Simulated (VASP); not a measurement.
# Ta2C (P-3m1) in VASP: further runs

Runs on Ta2C. Level: PBE. Tasks: single point.

Program: VASP 6.6.1. These are calculated values, not measurements. Logs are shortened: lines on timing, memory, paths and dates and some standing lists are left out, and cuts for length are marked.

## (1) Starting point

The structure is trigonal, space group P-3m1 (No. 164). The conventional cell has a = 3.106 Å, b = 3.106 Å, c = 4.946 Å, α = 90.00°, β = 90.00°, γ = 120.00°. Around Ta (site symmetry 3m) lie 3 C at 2.18 Å. Around C (site symmetry -3m) lie 6 Ta at 2.18 Å.

## (2) Single point, PBE

Contents of INCAR:

```
ADDGRID = F ; ALGO = Normal
EDIFF = 1E-6 ; ENCUT = 500
GGA = PE ; ISIF = 2
ISMEAR = 0 ; LASPH = T
LCHARG = F ; LREAL = F
LWAVE = F ; NELM = 100
PREC = Accurate ; SIGMA = 0.15
```

Contents of KPOINTS:

```
k-points
0
Gamma
  6 6 3
```

Contents of POSCAR:

```
Ta2C
1.0
    3.1059000000      0.0000000000      0.0000000000
   -1.5529500000      2.6897883016      0.0000000000
    0.0000000000      0.0000000000      4.9464000000
Ta C
2 1
Direct
    0.6666666667      0.3333333333      0.7479900000
    0.3333333333      0.6666666667      0.2520100000
    0.0000000000      0.0000000000      0.0000000000
```

Potentials or basis: VASP PAW PBE potentials, release 64 (Ta_pv, C).

Launch:

```
$ cat potpaw_PBE.64/Ta_pv/POTCAR potpaw_PBE.64/C/POTCAR > POTCAR
$ mpirun -np 1 vasp_std > vasp.out
```

OUTCAR:

```text
EDIFF = 1E-6
   ENCUT = 500
   GGA = PE
   ISIF = 2
   ISMEAR = 0
   LASPH = T
   LREAL = F
   NELM = 100
   PREC = Accurate

 Found     17 irreducible k-points:

 Following reciprocal coordinates:
            Coordinates               Weight
  0.000000  0.000000  0.000000      1.000000
  0.166667  0.000000  0.000000      6.000000
  0.333333  0.000000  0.000000      6.000000
  0.500000  0.000000  0.000000      3.000000
  0.166667  0.166667  0.000000      6.000000
  0.333333  0.166667  0.000000     12.000000
   k-points           NKPTS =     17   k-points in BZ     NKDIM =     17   number of bands    NBANDS=     17
   number of dos      NEDOS =    301   number of ions     NIONS =      3
   total plane-waves  NPLWV =  20736
   dimension x,y,z NGX =    24 NGY =   24 NGZ =   36
   dimension x,y,z NGXF=    48 NGYF=   48 NGZF=   72
   ions per type =               2   1
   NGX,Y,Z   is equivalent  to a cutoff of  12.85, 12.85, 12.10 a.u.
   NGXF,Y,Z  is equivalent  to a cutoff of  25.69, 25.69, 24.20 a.u.
 SYSTEM =  unknown system
   PREC   = accura    normal or accurate (medium, high low for compatibility)
   ISTART =      0    job   : 0-new  1-cont  2-samecut
   ICHARG =      2    charge: 1-file 2-atom 10-const
   ISPIN  =      1    spin polarized calculation?
   LNONCOLLINEAR =      F non collinear calculations
   LSORBIT =      F    spin-orbit coupling
   LASPH  =      T    aspherical Exc in radial PAW
   ENCUT  =  500.0 eV  36.75 Ry    6.06 a.u.   5.66  5.66  9.02*2*pi/ulx,y,z
   NELM   =    100;   NELMIN=  2; NELMDL= -5     # of ELM steps
   EDIFF  = 0.1E-05   stopping-criterion for ELM
   LREAL  =      F    real-space projection
   EDIFFG = 0.1E-04   stopping-criterion for IOM
   NSW    =      0    number of steps for IOM
   IBRION =     -1    ionic relax: 0-MD 1-quasi-New 2-CG
   NFREE  =      0    steps in history (QN), initial steepest desc. (CG)
   ISIF   =      2    stress and relaxation
   ISYM   =      2    0-nonsym 1-usesym 2-fastsym
   POTIM  = 0.5000    time-step for ionic-motion
   TEBEG  =    0.0;   TEEND  =   0.0 temperature during run
   PSTRESS=    0.0 pullay stress
   NELECT =      26.0000    total number of electrons
   NUPDOWN=      -1.0000    fix difference up-down
   EMIN   =  10.00;   EMAX   =-10.00  energy-range for DOS
   EFERMI =   0.00;   METHOD = LEGACY
   ISMEAR =     0;   SIGMA  =   0.15  broadening in eV -4-tet -1-fermi 0-gaus
   EFERMI_NEDOS =   21; number of points for ismear=-14 and -15
   IALGO  =     38    algorithm
   IMIX   =      4    mixing-type and parameters
     AMIX     =   0.40;   BMIX     =  1.00
     AMIX_MAG =   1.60;   BMIX_MAG =  1.00
  volume/ion in A,a.u.               =      13.77        92.95
  Fermi-wavevector in a.u.,A,eV,Ry     =   1.402817  2.650940 26.774843  1.967895
  Thomas-Fermi vector in A             =   2.525541
   LORBIT       =      0    0 simple, 1 ext, 2 COOP (PROOUT), +10 PAW based schemes
   GGA     = PE    functional components
   LHFCALC =     F    Hartree Fock is set to
   AEXX    =    0.0000 exact exchange contribution
   IVDW    =     0    specifies the selected vdW correction
   LEPSILON=     F    determine dielectric tensor
   LRPA    =     F    only Hartree local field effects (RPA)
 non-spin polarized calculation
 Gauss-broadening in eV      SIGMA  =   0.15
  energy-cutoff  :      500.00
  volume of cell :       41.32
 maximum number of plane-waves:      1087
 NGX is ok and might be reduce to    24
   NGX = 11   NGY = 11   NGZ = 19

 number of electron      26.0000003 magnetization

 Free energy of the ion-electron system (eV)
  ---------------------------------------------------
  ext. energy  EPLUGINS =         0.00000000
  ---------------------------------------------------
  free energy    TOTEN  =       -34.67510273 eV

  energy without entropy =      -34.66984460  energy(sigma->0) =      -34.67247366

 E-fermi :   6.5711     XC(G=0): -12.7663

 val. band max:        6.5484047070   @ k =   0.0000   0.0000   0.0000
 cond. band min:       6.7875693611   @ k =   0.1667   0.1667   0.3333
 fundamental gap:      0.2391646541
 Fermi energy:         6.5711066232

 k-point     1 :       0.0000    0.0000    0.0000
  band No.  band energies     occupation
      1     -28.2948      2.00000
      2     -27.6162      2.00000
      3     -27.6162      2.00000
      4     -27.5058      2.00000
      5     -27.5058      2.00000
      6     -27.4266      2.00000
      7      -6.4713      2.00000
      8      -0.2856      2.00000
      9       2.9404      2.00000
     10       2.9404      2.00000
     11       3.5049      2.00000
     12       6.5484      1.16948
     13       7.0738      0.00000
     14       7.0738      0.00000
     15       7.6934      0.00000
     16       7.6934      0.00000
     17       8.9574      0.00000

 k-point     2 :       0.1667    0.0000    0.0000
  band No.  band energies     occupation
      1     -28.2232      2.00000
      2     -27.7687      2.00000
      3     -27.6679      2.00000
      4     -27.6532      2.00000
      5     -27.5225      2.00000
      6     -27.4556      2.00000
      7      -5.9816      2.00000
      8       0.4329      2.00000
      9       1.4057      2.00000
     10       2.9777      2.00000
     11       4.1084      2.00000
     12       5.4868      2.00000
     13       6.4059      1.88069
     14       7.3116      0.00000
     15       7.5477      0.00000
     16       7.8395      0.00000
     17       9.7081      0.00000

 k-point     3 :       0.3333    0.0000    0.0000
  band No.  band energies     occupation
      1     -28.0863      2.00000
      2     -28.0344      2.00000
      3     -27.9263      2.00000
      4     -27.7612      2.00000
      5     -27.5644      2.00000
      6     -27.5448      2.00000
      7      -5.0827      2.00000
      8       0.1003      2.00000
      9       1.8298      2.00000
     10       2.7401      2.00000
     11       3.4142      2.00000
     12       4.6652      2.00000
     13       5.8664      2.00000
     14       8.3781      0.00000
     15       9.0946      0.00000
     16       9.8068      0.00000
     17      10.5338      0.00000

 k-point     4 :       0.5000    0.0000    0.0000
  band No.  band energies     occupation
      1     -28.2220      2.00000
      2     -28.0612      2.00000
      3     -27.9125      2.00000
      4     -27.8051      2.00000
      5     -27.6309      2.00000
      6     -27.5875      2.00000
      7      -4.7203      2.00000
      8      -0.2021      2.00000
      9       2.2096      2.00000
     10       2.5433      2.00000
     11       2.8647      2.00000
     12       4.7562      2.00000
     13       6.2777      1.99434
     14       9.8598      0.00000
     15      10.0017      0.00000
     16      11.1738      0.00000
     17      11.5922      0.00000

 k-point     5 :       0.1667    0.1667    0.0000
  band No.  band energies     occupation
      1     -28.1012      2.00000
      2     -27.9207      2.00000
      3     -27.9205      2.00000
      4     -27.7056      2.00000
      5     -27.6025      2.00000
      6     -27.5157      2.00000
      7      -5.2891      2.00000
      8       0.5446      2.00000
      9       1.5235      2.00000
     10       2.6130      2.00000
     11       4.0126      2.00000
     12       4.3962      2.00000
     13       5.7957      2.00000
     14       7.7831      0.00000
     15       8.2558      0.00000
     16       9.6481      0.00000
     17      10.2135      0.00000

 k-point     6 :       0.3333    0.1667    0.0000
  band No.  band energies     occupation
      1     -28.1500      2.00000
      2     -28.0120      2.00000
      3     -27.9136      2.00000
      4     -27.8472      2.00000
      5     -27.6778      2.00000
      6     -27.6283      2.00000
      7      -4.7222      2.00000
      8       0.2915      2.00000
      9       2.1101      2.00000
     10       2.3442      2.00000
     11       3.5640      2.00000
     12       4.5484      2.00000
     13       5.4763      2.00000
     14       8.9058      0.00000
     15       9.5458      0.00000
     16      10.4890      0.00000
     17      11.1392      0.00000

 [... further k-points ...]

------------------------ aborting loop because EDIFF is reached ----------------------------------------

  FORCE on cell =-STRESS in cart. coord.  units (eV):
  Direction    XX          YY          ZZ          XY          YZ          ZX
  --------------------------------------------------------------------------------------
  -------------------------------------------------------------------------------------
  Total        1.2255888      1.2255888      0.8957805      0.0000000      0.0000000      0.0000000
  in kB       47.5182632     47.5182632     34.7310093      0.0000000      0.0000000      0.0000000
  external PRESSURE =      43.2558452 kB  Pullay stress =       0.0000000 kB

 VOLUME and BASIS-vectors are now :
 -----------------------------------------------------------------------------
  energy-cutoff  :      500.00
  volume of cell :       41.32
      direct lattice vectors                 reciprocal lattice vectors
     3.105900000  0.000000000  0.000000000     0.321967868  0.185888235  0.000000000
    -1.552950000  2.689788302  0.000000000     0.000000000  0.371776470  0.000000000
     0.000000000  0.000000000  4.946400000     0.000000000  0.000000000  0.202167233

 POSITION                                       TOTAL-FORCE (eV/Angst)
 -----------------------------------------------------------------------------------
      1.55295      0.89660      3.69986         0.000000      0.000000     -0.457310
     -0.00000      1.79319      1.24654        -0.000000     -0.000000      0.457310
      0.00000      0.00000      0.00000        -0.000000      0.000000      0.000000
 -----------------------------------------------------------------------------------
    total drift:                               -0.000000      0.000000     -0.000000

  FREE ENERGIE OF THE ION-ELECTRON SYSTEM (eV)
  ---------------------------------------------------
  free  energy   TOTEN  =       -34.6751027250 eV

  energy  without entropy=      -34.6698446035  energy(sigma->0) =      -34.67247366
```

Wall time 18 s (1 thread of AMD EPYC 7R43 (Zen 3), shared host); peak memory 0.11 GiB.

The run converged, but some of its settings lie outside the range that counts as converged, so its numbers aren't taken as properties of the crystal.

Results:

```
Free energy            : -34.6751 eV
Pressure               : 4.3 GPa
Largest force          : 0.457 eV/Å
Band gap on the k mesh : none (metal or under the smearing width)
```

Caveat: the k mesh is coarse (spacing up to 0.42 Å⁻¹), so the values aren't converged.

## (3) Single point, PBE

INCAR is that of step 2.

KPOINTS is that of step 2.

Contents of POSCAR:

```
Ta2C
1.0
    3.1059000000      0.0000000000      0.0000000000
   -1.5529500000      2.6897883016      0.0000000000
    0.0000000000      0.0000000000      4.9464000000
Ta C
2 1
Direct
    0.6659420000      0.3523270000      0.7516750000
    0.3368170000      0.6397360000      0.2413060000
    0.0096560000      0.0175360000      0.0013920000
```

Potentials or basis: VASP PAW PBE potentials, release 64 (Ta_pv, C).

Launch:

```
$ cat potpaw_PBE.64/Ta_pv/POTCAR potpaw_PBE.64/C/POTCAR > POTCAR
$ mpirun -np 1 vasp_std > vasp.out
```

OUTCAR:

```text
EDIFF = 1E-6
   ENCUT = 500
   GGA = PE
   ISIF = 2
   ISMEAR = 0
   LASPH = T
   LREAL = F
   NELM = 100
   PREC = Accurate

 Found     56 irreducible k-points:

 Following reciprocal coordinates:
            Coordinates               Weight
  0.000000  0.000000  0.000000      1.000000
  0.166667  0.000000  0.000000      2.000000
  0.000000  0.166667  0.000000      2.000000
 -0.166667  0.166667  0.000000      2.000000
  0.333333  0.000000  0.000000      2.000000
  0.000000  0.333333  0.000000      2.000000
   k-points           NKPTS =     56   k-points in BZ     NKDIM =     56   number of bands    NBANDS=     17
   number of dos      NEDOS =    301   number of ions     NIONS =      3
   total plane-waves  NPLWV =  20736
   dimension x,y,z NGX =    24 NGY =   24 NGZ =   36
   dimension x,y,z NGXF=    48 NGYF=   48 NGZF=   72
   ions per type =               2   1
   NGX,Y,Z   is equivalent  to a cutoff of  12.85, 12.85, 12.10 a.u.
   NGXF,Y,Z  is equivalent  to a cutoff of  25.69, 25.69, 24.20 a.u.
 SYSTEM =  unknown system
   PREC   = accura    normal or accurate (medium, high low for compatibility)
   ISTART =      0    job   : 0-new  1-cont  2-samecut
   ICHARG =      2    charge: 1-file 2-atom 10-const
   ISPIN  =      1    spin polarized calculation?
   LNONCOLLINEAR =      F non collinear calculations
   LSORBIT =      F    spin-orbit coupling
   LASPH  =      T    aspherical Exc in radial PAW
   ENCUT  =  500.0 eV  36.75 Ry    6.06 a.u.   5.66  5.66  9.02*2*pi/ulx,y,z
   NELM   =    100;   NELMIN=  2; NELMDL= -5     # of ELM steps
   EDIFF  = 0.1E-05   stopping-criterion for ELM
   LREAL  =      F    real-space projection
   EDIFFG = 0.1E-04   stopping-criterion for IOM
   NSW    =      0    number of steps for IOM
   IBRION =     -1    ionic relax: 0-MD 1-quasi-New 2-CG
   NFREE  =      0    steps in history (QN), initial steepest desc. (CG)
   ISIF   =      2    stress and relaxation
   ISYM   =      2    0-nonsym 1-usesym 2-fastsym
   POTIM  = 0.5000    time-step for ionic-motion
   TEBEG  =    0.0;   TEEND  =   0.0 temperature during run
   PSTRESS=    0.0 pullay stress
   NELECT =      26.0000    total number of electrons
   NUPDOWN=      -1.0000    fix difference up-down
   EMIN   =  10.00;   EMAX   =-10.00  energy-range for DOS
   EFERMI =   0.00;   METHOD = LEGACY
   ISMEAR =     0;   SIGMA  =   0.15  broadening in eV -4-tet -1-fermi 0-gaus
   EFERMI_NEDOS =   21; number of points for ismear=-14 and -15
   IALGO  =     38    algorithm
   IMIX   =      4    mixing-type and parameters
     AMIX     =   0.40;   BMIX     =  1.00
     AMIX_MAG =   1.60;   BMIX_MAG =  1.00
  volume/ion in A,a.u.               =      13.77        92.95
  Fermi-wavevector in a.u.,A,eV,Ry     =   1.402817  2.650940 26.774843  1.967895
  Thomas-Fermi vector in A             =   2.525541
   LORBIT       =      0    0 simple, 1 ext, 2 COOP (PROOUT), +10 PAW based schemes
   GGA     = PE    functional components
   LHFCALC =     F    Hartree Fock is set to
   AEXX    =    0.0000 exact exchange contribution
   IVDW    =     0    specifies the selected vdW correction
   LEPSILON=     F    determine dielectric tensor
   LRPA    =     F    only Hartree local field effects (RPA)
 non-spin polarized calculation
 Gauss-broadening in eV      SIGMA  =   0.15
  energy-cutoff  :      500.00
  volume of cell :       41.32
 maximum number of plane-waves:      1087
 NGX is ok and might be reduce to    24
   NGX = 11   NGY = 11   NGZ = 19

 number of electron      26.0000001 magnetization

 Free energy of the ion-electron system (eV)
  ---------------------------------------------------
  ext. energy  EPLUGINS =         0.00000000
  ---------------------------------------------------
  free energy    TOTEN  =       -34.48972140 eV

  energy without entropy =      -34.47986563  energy(sigma->0) =      -34.48479352

 E-fermi :   6.4371     XC(G=0): -12.7451

 val. band max:        6.4367711671   @ k =   0.0000   0.5000   0.0000
 cond. band min:       6.4699573324   @ k =   0.5000  -0.1667  -0.3333
 fundamental gap:      0.0331861653
 Fermi energy:         6.4370642548

 k-point     1 :       0.0000    0.0000    0.0000
  band No.  band energies     occupation
      1     -28.3233      2.00000
      2     -27.6465      2.00000
      3     -27.6048      2.00000
      4     -27.5417      2.00000
      5     -27.4897      2.00000
      6     -27.4192      2.00000
[... 9 lines left out ...]
     16       8.0256      0.00000
     17       8.7092      0.00000

 k-point     2 :       0.1667    0.0000    0.0000
  band No.  band energies     occupation
      1     -28.2545      2.00000
      2     -27.7835      2.00000
      3     -27.6777      2.00000
      4     -27.6628      2.00000
      5     -27.5295      2.00000
      6     -27.4477      2.00000
[... 9 lines left out ...]
     16       7.9932      0.00000
     17       9.5309      0.00000

 k-point     3 :       0.0000    0.1667    0.0000
  band No.  band energies     occupation
      1     -28.2608      2.00000
      2     -27.7774      2.00000
      3     -27.6901      2.00000
      4     -27.6740      2.00000
      5     -27.5137      2.00000
      6     -27.4403      2.00000
[... 9 lines left out ...]
     16       7.9773      0.00000
     17       9.5205      0.00000

 k-point     4 :      -0.1667    0.1667    0.0000
  band No.  band energies     occupation
      1     -28.2485      2.00000
      2     -27.7924      2.00000
      3     -27.6692      2.00000
      4     -27.6449      2.00000
      5     -27.5429      2.00000
      6     -27.4559      2.00000
[... 9 lines left out ...]
     16       7.8238      0.00000
     17       9.8754      0.00000

 k-point     5 :       0.3333    0.0000    0.0000
  band No.  band energies     occupation
      1     -28.1323      2.00000
      2     -28.0601      2.00000
      3     -27.9161      2.00000
      4     -27.7735      2.00000
      5     -27.5776      2.00000
      6     -27.5315      2.00000
[... 9 lines left out ...]
     16       9.8348      0.00000
     17      10.4896      0.00000

 k-point     6 :       0.0000    0.3333    0.0000
  band No.  band energies     occupation
      1     -28.1499      2.00000
      2     -28.0739      2.00000
      3     -27.9262      2.00000
      4     -27.7802      2.00000
      5     -27.5620      2.00000
      6     -27.5005      2.00000
[... 9 lines left out ...]
     16       9.8786      0.00000
     17      10.4996      0.00000

 [... further k-points ...]

------------------------ aborting loop because EDIFF is reached ----------------------------------------

  FORCE on cell =-STRESS in cart. coord.  units (eV):
  Direction    XX          YY          ZZ          XY          YZ          ZX
  --------------------------------------------------------------------------------------
  -------------------------------------------------------------------------------------
  Total        1.6399734      2.6046302      2.3852852      0.1441422      1.5534996     -0.6574251
  in kB       63.5846924    100.9861580     92.4817611      5.5886508     60.2319521    -25.4895419
  external PRESSURE =      85.6842038 kB  Pullay stress =       0.0000000 kB

 VOLUME and BASIS-vectors are now :
 -----------------------------------------------------------------------------
  energy-cutoff  :      500.00
  volume of cell :       41.32
      direct lattice vectors                 reciprocal lattice vectors
     3.105900000  0.000000000  0.000000000     0.321967868  0.185888235  0.000000000
    -1.552950000  2.689788302  0.000000000     0.000000000  0.371776470  0.000000000
     0.000000000  0.000000000  4.946400000     0.000000000  0.000000000  0.202167233

 POSITION                                       TOTAL-FORCE (eV/Angst)
 -----------------------------------------------------------------------------------
      1.52120      0.94769      3.71809         0.453603     -0.087880     -1.381362
      0.05264      1.72075      1.19360        -0.533572      1.452658      1.994144
      0.00276      0.04717      0.00689         0.079969     -1.364778     -0.612783
 -----------------------------------------------------------------------------------
    total drift:                                0.000039      0.000044     -0.000218

  FREE ENERGIE OF THE ION-ELECTRON SYSTEM (eV)
  ---------------------------------------------------
  free  energy   TOTEN  =       -34.4897214035 eV

  energy  without entropy=      -34.4798656334  energy(sigma->0) =      -34.48479352
```

Run time: 56 s. Hardware: 1 thread of AMD EPYC 7R43 (Zen 3), shared host; peak memory 0.14 GiB.

These settings aren't checked as converged: the numbers below hold their error.

What came out:

| Quantity | Value |
| --- | --- |
| Free energy | -34.4897 eV |
| Pressure | 8.6 GPa |
| Largest force | 2.524 eV/Å |
| Band gap on the k mesh | none (metal or under the smearing width) |

Caveat: the k mesh is coarse (spacing up to 0.42 Å⁻¹), so the values aren't converged.

## (4) The reference run

An earlier run on the cell as given: functional PBE; potentials or basis VASP PAW PBE potentials, release 64 (Ta_pv, C); cutoff 520 eV; k mesh 10 × 10 × 6; occupations fermi-dirac, width 0.05 eV; no spin polarisation.

- Pressure: 4.4 GPa
- Largest force: 0.235 eV/Å
- Band gap on the k mesh: none (metal or under the smearing width)
